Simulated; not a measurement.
# Zn2NCl: a short molecular-dynamics run

What does Zn2NCl do over 60 steps of 1 fs under a Nosé-Hoover thermostat at 2000 K? The cell is a database structure of 16 atoms, taken as it stands, without a relaxation.

Method: DFT PBE+D3(BJ), plane waves, PAW, scalar-relativistic, no spin polarisation.

### 1 The system as given

The cell holds 16 atoms (Cl4N4Zn8): a = 6.112 Å, b = 7.364 Å, c = 5.916 Å, α = 90.00°, β = 90.00°, γ = 90.00°.

Structure file:

```xyz
16
Lattice="6.1118 0.0000 0.0000 0.0000 7.3636 0.0000 0.0000 0.0000 5.9156" Properties=species:S:1:pos:R:3 pbc="T T T"
Zn    2.3068    2.3904    3.9977
Zn    3.8050    4.9732    1.0399
Zn    0.7491    6.0723    1.0399
Zn    5.3627    1.2914    3.9977
Zn    0.1766    3.2949    1.9177
Zn    5.9352    4.0687    4.8755
Zn    2.8793    6.9767    4.8755
Zn    3.2325    0.3869    1.9177
Cl    3.5534    4.5816    3.6937
Cl    2.5584    2.7820    0.7359
Cl    5.6143    0.8998    0.7359
Cl    0.4975    6.4638    3.6937
N     0.4657    2.7496    3.6943
N     5.6461    4.6140    0.7365
N     2.5902    6.4314    0.7365
N     3.5216    0.9322    3.6943
```

### 2 The run

Contents of input.yaml:

```yaml
crystal:
  lattice:
    - [6.111778, 0.0, 0.0]
    - [0.0, 7.363612, 0.0]
    - [0.0, 0.0, 5.915588]
  atoms:
    - { symbol: Zn, position: [0.37743, 0.32463, 0.67579] }
    - { symbol: Zn, position: [0.62257, 0.67537, 0.17579] }
    - { symbol: Zn, position: [0.12257, 0.82463, 0.17579] }
    - { symbol: Zn, position: [0.87743, 0.17537, 0.67579] }
    - { symbol: Zn, position: [0.02889, 0.44746, 0.32418] }
    - { symbol: Zn, position: [0.97111, 0.55254, 0.82418] }
    - { symbol: Zn, position: [0.47111, 0.94746, 0.82418] }
    - { symbol: Zn, position: [0.52889, 0.05254, 0.32418] }
    - { symbol: Cl, position: [0.5814, 0.6222, 0.6244] }
    - { symbol: Cl, position: [0.4186, 0.3778, 0.1244] }
    - { symbol: Cl, position: [0.9186, 0.1222, 0.1244] }
    - { symbol: Cl, position: [0.0814, 0.8778, 0.6244] }
    - { symbol: "N", position: [0.0762, 0.3734, 0.6245] }
    - { symbol: "N", position: [0.9238, 0.6266, 0.1245] }
    - { symbol: "N", position: [0.4238, 0.8734, 0.1245] }
    - { symbol: "N", position: [0.5762, 0.1266, 0.6245] }
kpoints:
  mp_grid: { grid: [3, 2, 3] }
magnetization:
  spin_polarized: false
scf:
  occupations: { method: cold, width: 0.15 }
hamiltonian:
  pseudopotentials: { kind: paw }
  xc: pbe
  dispersion: d3bj
basis:
  ecutwfc: 420
md:
  timestep: 1.0
  n_steps: 60
  ensemble: nvt_nose_hoover
  temperature: 2000.0
  initial_velocities: maxwell_boltzmann
  seed: 290564
```

Started as:

```sh
$ dft run input.yaml --threads 2 --pin off --max-ram 2560MiB --backend cpu --events-out ev --progress --plain --runs-dir out
```

Output (excerpt; [...] marks lines left out):

```text
Warning: md: disabling space-group detection — thermal motion breaks the input geometry's symmetry, so no spatial operation reduces the k-mesh or symmetrises the density; time reversal is kept, so that k and −k are solved as one point where they differ and the mesh holds both, and exact [...]
Warning: RAYON_NUM_THREADS=2 ignored (pool sized by the plan → 2); use --threads N
[...]
Pseudopotentials: kind: paw
Pseudopotential: Zn, paw, valence charge 12, recommended cutoff 420 eV (normal), Zn.paw
Pseudopotential: Cl, paw, valence charge 7, recommended cutoff 420 eV (normal), Cl.paw
Pseudopotential: N, paw, valence charge 5, recommended cutoff 420 eV (normal), N.paw
Functional definition: PBE
[...]
Crystal: 16 atoms, lattice volume = 266.230 Å³
Basis set: ecut = 420 eV, 5191 PW (Γ), exchange–correlation on 90×100×80 points (8 copies of the dense FFT grid, shifted against one another)
Bands: 88, of which v1, the nominal top of the filled ones, is band 72 counted from 1 (71 counted from 0)
Symmetry: 1 space group operations
k-points: 10 of 18 (time reversal used)
[...]
SCF iter   1: F=—  HF=-32417.524109 eV  |F-HF|=—  |Δ(HF+E_count)|=         —  Δρ=1.01e-3  dr2=1.63e-3  ethr=1.77e-3  ⟨swp⟩=7.5  Hψ=3911  notcnv=0
[...]
md step     0: t =     0.00 fs  T =  2000.0 K  F+E_penalty+E_count = -32417.52268570 eV  E_kin = 3.877800 eV  conserved = -32413.64488573 eV  (9 SCF iters)
[...]
md step     1: t =     1.00 fs  T =  1990.3 K  F+E_penalty+E_count = -32417.50396710 eV  E_kin = 3.858983 eV  conserved = -32413.64498499 eV  (9 SCF iters)
[...]
SCF iter   9: F=-32417.446044 eV  HF=-32417.446044 eV  |F-HF|=4.09e-9  |Δ(HF+E_count)|=   5.81e-9  S|Δr|=    0.00e0  Δρ=1.56e-6  dr2=6.93e-9  ethr=1.11e-11  ⟨swp⟩=4.0  Hψ=3003  notcnv=0
[...]
```

### 3 The log goes on

Output, continued (excerpt; [...] marks lines left out):

```text
md step     2: t =     2.00 fs  T =  1960.4 K  F+E_penalty+E_count = -32417.44604429 eV  E_kin = 3.801104 eV  conserved = -32413.64494574 eV  (9 SCF iters)
[...]
md step    16: t =    16.00 fs  T =  1318.6 K  F+E_penalty+E_count = -32416.18853771 eV  E_kin = 2.556541 eV  conserved = -32413.64148051 eV  (3 SCF iters)
[...]
md step    30: t =    30.00 fs  T =  1323.2 K  F+E_penalty+E_count = -32416.15430139 eV  E_kin = 2.565543 eV  conserved = -32413.64289422 eV  (9 SCF iters)
[...]
md step    44: t =    44.00 fs  T =   987.4 K  F+E_penalty+E_count = -32415.44890133 eV  E_kin = 1.914394 eV  conserved = -32413.64314631 eV  (4 SCF iters)
[...]
md step    58: t =    58.00 fs  T =   784.4 K  F+E_penalty+E_count = -32414.95457297 eV  E_kin = 1.520883 eV  conserved = -32413.64152654 eV  (3 SCF iters)
[...]
E sigma→0 (E₀):  -32414.893517 eV
Fermi energy:    6.787789 eV
Step filling:    the computed levels leave a gap of 1.7292 eV = 11.5 smearing widths at the electron count; against every level under it full and every level over it empty, smearing changes F+E_penalty+E_count by -4.36e-17 meV and its σ→0 estimate by -1.56e-14 meV
[...]
--- Forces (eV/Å), atoms counted from 1 ---
  atom   1  Zn    -0.01418135    -0.38282048    -0.86272106
  atom   2  Zn     0.79789796    -0.23924786    -0.01873127
  atom   3  Zn    -0.21304951     0.26272824     0.02648178
  atom   4  Zn    -0.54144355    -0.71064442     0.39031257
  atom   5  Zn    -0.17585176     2.32331395    -4.63914704
  atom   6  Zn     0.66755398    -1.38538177    -1.42274751
  atom   7  Zn    -0.46285721     0.09231967    -0.17958623
  atom   8  Zn    -0.66911973    -0.08459536    -0.47050314
[...]
--- MD trajectory: 60 steps, t = 0.0 → 60.0 fs ---
  final state: T = 760.0 K   F+E_penalty+E_count = -32414.89351704 eV   E_kin = 1.473591 eV
  conserved energy: peak-to-peak 5.102e-3 eV (3.189e-4 eV/atom) over 60.0 fs
```

Wall time 10 min (2 threads of an x86-64 CPU, shared host); peak memory 0.84 GiB.

### 4 What the atoms did

One step in 5; energies are changes from step 0; msd is the mean square displacement from the start, the centre of mass held:

| time (fs) | T (K) | potential energy change (meV/atom) | conserved energy change (meV/atom) | msd Cl (Å²) | msd Zn (Å²) | msd N (Å²) |
| --- | --- | --- | --- | --- | --- | --- |
| 0.0 | 2000 | 0.0 | 0.00 | 0.000 | 0.000 | 0.000 |
| 5.0 | 1763 | 28.8 | 0.06 | 0.003 | 0.002 | 0.010 |
| 10.0 | 1320 | 82.8 | 0.28 | 0.012 | 0.006 | 0.026 |
| 15.0 | 1270 | 89.2 | 0.25 | 0.025 | 0.013 | 0.029 |
| 20.0 | 1562 | 54.3 | 0.06 | 0.043 | 0.023 | 0.016 |
| 25.0 | 1641 | 45.8 | 0.01 | 0.065 | 0.035 | 0.006 |
| 30.0 | 1323 | 85.5 | 0.12 | 0.088 | 0.050 | 0.010 |
| 35.0 | 933 | 133.9 | 0.23 | 0.112 | 0.066 | 0.020 |
| 40.0 | 827 | 148.0 | 0.25 | 0.135 | 0.083 | 0.022 |
| 45.0 | 1032 | 124.6 | 0.08 | 0.154 | 0.100 | 0.015 |
| 50.0 | 1083 | 120.6 | 0.05 | 0.170 | 0.117 | 0.015 |
| 55.0 | 879 | 147.7 | 0.19 | 0.180 | 0.135 | 0.026 |
| 60.0 | 760 | 164.3 | 0.19 | 0.185 | 0.153 | 0.039 |

time (fs), T (K) and a bar:
```
      0.0       2000 ##############################
      3.0       1911 ############################
      5.0       1763 ########################
      8.0       1480 #################
     10.0       1320 ##############
     13.0       1224 ###########
     16.0       1319 ##############
     18.0       1441 ################
     21.0       1610 #####################
     23.0       1661 ######################
     26.0       1603 ####################
     29.0       1406 ################
     31.0       1238 ############
     34.0        998 ######
     37.0        842 ##
     39.0        815 #
     42.0        894 ###
     44.0        987 ######
     47.0       1092 ########
     50.0       1083 ########
     52.0       1014 ######
     55.0        879 ###
     57.0        808 #
     60.0        760
```

Pair distribution over the second half of the run:

| r (Å) | g Zn–Zn | g Zn–Cl | g Zn–N |
| --- | --- | --- | --- |
| 0.68 | 0.00 | 0.00 | 0.00 |
| 0.84 | 0.00 | 0.00 | 0.00 |
| 1.00 | 0.00 | 0.00 | 0.00 |
| 1.16 | 0.00 | 0.00 | 0.00 |
| 1.32 | 0.00 | 0.00 | 0.00 |
| 1.48 | 0.00 | 0.00 | 0.00 |
| 1.64 | 0.00 | 0.00 | 1.04 |
| 1.80 | 0.00 | 0.00 | 9.36 |
| 1.96 | 0.00 | 0.00 | 7.53 |
| 2.12 | 0.00 | 0.28 | 0.77 |
| 2.28 | 0.00 | 1.27 | 0.14 |
| 2.44 | 0.00 | 1.59 | 0.00 |
| 2.60 | 0.13 | 1.08 | 0.00 |
| 2.76 | 1.65 | 2.18 | 0.00 |

First peaks of g(r), and the mean number of second-named atoms round a first-named one up to the next minimum:

| pair | peak (Å) | height | minimum (Å) | neighbours |
| --- | --- | --- | --- | --- |
| Zn–N | 1.88 | 11.7 | 2.36 | 2.0 |

### 5 Frames from the trajectory

Positions (Å) and forces (eV/Å):

```xyz
16
Lattice="6.112 0.000 0.000 0.000 7.364 0.000 0.000 0.000 5.916" Properties=species:S:1:pos:R:3:forces:R:3 pbc="T T T" time_fs=10.0 T=1320 dE=1.3248
Zn    2.257    2.371    4.068   -0.078    0.175    0.026
Zn    3.839    4.967    1.027    0.291    0.264   -0.160
Zn    0.755    6.043    0.973    3.317    3.501    0.934
Zn    5.333    1.361    3.946   -0.368   -0.257    0.020
Zn    0.144    3.323    1.983   -0.314    1.554   -2.982
Zn    5.899    4.101    4.882    0.456   -0.821   -2.052
Zn    3.002    6.947    4.889   -0.197    0.143   -0.735
Zn    3.249    0.360    1.947   -0.235   -0.212   -0.445
Cl    3.608    4.553    3.631   -0.128   -0.051   -0.155
Cl    2.456    2.787    0.678    0.362    0.166    0.027
Cl    5.556    0.891    0.818    0.069    0.305   -0.144
Cl    0.516    6.350    3.733   -0.073    0.522   -0.348
N     0.453    2.812    3.647   -0.104   -0.873    2.073
N     5.817    4.786    0.587   -4.431   -4.025    2.455
N     2.603    6.477    0.654    0.098   -0.819    2.009
N     3.431    0.930    3.723    1.335    0.427   -0.522
16
Lattice="6.112 0.000 0.000 0.000 7.364 0.000 0.000 0.000 5.916" Properties=species:S:1:pos:R:3:forces:R:3 pbc="T T T" time_fs=20.0 T=1562 dE=0.8688
Zn    2.206    2.354    4.138    0.231   -0.028   -0.038
Zn    3.876    4.965    1.012   -0.483    0.399    0.056
Zn    0.800    6.056    0.918    0.971    1.115    0.275
Zn    5.298    1.427    3.895   -0.622   -0.427    0.108
Zn    0.107    3.371    2.009   -0.048    1.043   -1.978
Zn    5.869    4.124    4.862    0.316   -0.382   -1.483
Zn    3.122    6.920    4.894   -0.482    0.122   -0.200
Zn    3.263    0.330    1.971   -0.250   -0.031   -0.340
Cl    3.659    4.524    3.565   -0.343    0.033    0.017
Cl    2.363    2.796    0.620    0.483    0.156    0.269
Cl    5.499    0.889    0.896    0.240    0.170   -0.192
Cl    0.534    6.250    3.765    0.024    0.676   -0.346
N     0.433    2.820    3.715    0.035   -0.785    0.284
N     5.734    4.731    0.602   -1.645   -1.504    2.941
N     2.624    6.471    0.688    0.385   -0.763    0.840
N     3.423    0.953    3.721    1.189    0.207   -0.212
16
Lattice="6.112 0.000 0.000 0.000 7.364 0.000 0.000 0.000 5.916" Properties=species:S:1:pos:R:3:forces:R:3 pbc="T T T" time_fs=30.0 T=1323 dE=1.3684
Zn    2.160    2.336    4.208    1.027   -0.545   -0.295
Zn    3.903    4.969    0.998   -3.465    0.989    0.544
Zn    0.860    6.088    0.867   -1.657   -0.877    0.138
Zn    5.254    1.487    3.845   -0.210   -0.418    0.223
Zn    0.070    3.433    2.009    0.944   -1.237    1.297
Zn    5.843    4.141    4.823   -0.257    0.721    1.162
Zn    3.235    6.894    4.895   -0.731    0.229    0.375
Zn    3.273    0.300    1.990   -0.099    0.356    0.112
Cl    3.701    4.496    3.500   -0.582    0.133    0.616
Cl    2.282    2.809    0.570    0.533    0.069    0.678
Cl    5.449    0.891    0.969    0.520   -0.213   -0.359
Cl    0.552    6.168    3.787    0.142    0.641    0.004
N     0.417    2.777    3.804    0.244   -0.104   -1.790
N     5.553    4.561    0.779    3.681    0.936   -1.977
N     2.671    6.414    0.776    0.402   -0.278   -1.148
N     3.488    0.988    3.707   -0.491   -0.402    0.422
16
Lattice="6.112 0.000 0.000 0.000 7.364 0.000 0.000 0.000 5.916" Properties=species:S:1:pos:R:3:forces:R:3 pbc="T T T" time_fs=40.0 T=827 dE=2.3674
Zn    2.127    2.309    4.274    1.292   -0.796   -0.634
Zn    3.887    4.985    0.991   -0.879   -0.588    0.446
Zn    0.900    6.109    0.818   -1.798   -1.052    0.158
Zn    5.208    1.542    3.798    0.415   -0.342    0.322
Zn    0.048    3.476    2.029    2.185   -3.212    3.710
Zn    5.814    4.167    4.797   -0.001    0.010    1.205
Zn    3.338    6.872    4.902   -0.794    0.323    0.434
Zn    3.281    0.275    2.010   -0.150    0.309    0.136
Cl    3.728    4.471    3.451   -0.711    0.174    0.942
Cl    2.216    2.825    0.539    0.776   -0.011    1.018
Cl    5.413    0.888    1.032    0.756   -0.428   -0.607
Cl    0.574    6.102    3.810    0.242    0.802    0.076
N     0.415    2.730    3.783    0.210    0.960   -1.463
N     5.562    4.465    0.831    1.212    3.425   -4.753
N     2.737    6.344    0.797   -0.887    1.317   -1.501
N     3.520    0.996    3.718   -1.869   -0.890    0.509
16
Lattice="6.112 0.000 0.000 0.000 7.364 0.000 0.000 0.000 5.916" Properties=species:S:1:pos:R:3:forces:R:3 pbc="T T T" time_fs=50.0 T=1083 dE=1.9293
Zn    2.112    2.272    4.332    0.536   -0.628   -0.935
Zn    3.857    4.993    0.991    1.470   -1.671    0.346
Zn    0.914    6.114    0.771   -1.561   -0.997   -0.039
Zn    5.165    1.592    3.756   -0.332   -0.617    0.360
Zn    0.053    3.482    2.090    0.235    0.688   -2.117
Zn    5.784    4.193    4.785    0.562   -1.158   -1.142
Zn    3.431    6.853    4.915   -0.856    0.184    0.386
Zn    3.287    0.253    2.032   -0.436   -0.024   -0.247
Cl    3.736    4.450    3.425   -0.706    0.160    0.530
Cl    2.170    2.840    0.534    0.952    0.024    1.136
Cl    5.396    0.875    1.081    0.749   -0.228   -0.686
Cl    0.603    6.059    3.833    0.314    1.150   -0.397
N     0.430    2.738    3.674    0.307    0.302    1.036
N     5.677    4.565    0.626   -0.007    1.185    2.256
N     2.750    6.359    0.720   -0.977    1.746   -0.462
N     3.443    0.951    3.762   -0.251   -0.116   -0.025
16
Lattice="6.112 0.000 0.000 0.000 7.364 0.000 0.000 0.000 5.916" Properties=species:S:1:pos:R:3:forces:R:3 pbc="T T T" time_fs=60.0 T=760 dE=2.6292
Zn    2.105    2.224    4.377   -0.014   -0.383   -0.863
Zn    3.845    4.979    0.996    0.798   -0.239   -0.019
Zn    0.906    6.107    0.723   -0.213    0.263    0.026
Zn    5.117    1.634    3.717   -0.541   -0.711    0.390
Zn    0.063    3.495    2.126   -0.176    2.323   -4.639
Zn    5.762    4.204    4.759    0.668   -1.385   -1.423
Zn    3.513    6.837    4.933   -0.463    0.092   -0.180
Zn    3.287    0.231    2.051   -0.669   -0.085   -0.471
Cl    3.724    4.433    3.413   -0.662    0.152    0.247
Cl    2.149    2.857    0.560    1.041    0.161    1.031
Cl    5.400    0.854    1.111    0.618    0.100   -0.574
Cl    0.641    6.046    3.846    0.257    1.287   -0.812
N     0.463    2.761    3.633   -0.172   -0.911    2.774
N     5.788    4.755    0.536   -2.110   -1.108    3.874
N     2.704    6.479    0.617    0.290   -0.234    1.509
N     3.346    0.897    3.801    1.349    0.677   -0.874
```

### 6 Results

```
                              quantity                           value
                                length                60 steps of 1 fs
      temperature, first and last step                  2000 and 760 K
              temperature, second half  mean 963 K, from 760 to 1323 K
         potential energy, second half    +134 meV/atom from the start
largest change of the conserved energy                   0.31 meV/atom
 mean square displacement, second half  Cl 0.148, Zn 0.101, N 0.021 Å²
```

In words: Against a set 2000 K the second half averages 963 K with a spread of 140 K (in equilibrium 16 atoms would scatter by about 422 K, over a far longer run); 134 meV/atom has gone into potential energy, and a thermostat that acts over some 100 fs has not made it up in 60 fs. The conserved energy strays from its start by at most 0.31 meV/atom, 0.2 % of the mean kinetic energy, which is good for a step of 1 fs. The farthest move is 0.65 Å against a typical spacing of 1.9 Å: a large displacement, and the run is too short to tell whether atoms leave their places. Settings off the usual here: hamiltonian.dispersion. A run of 60 fs with 16 atoms shows the motion but fixes no equilibrium value.
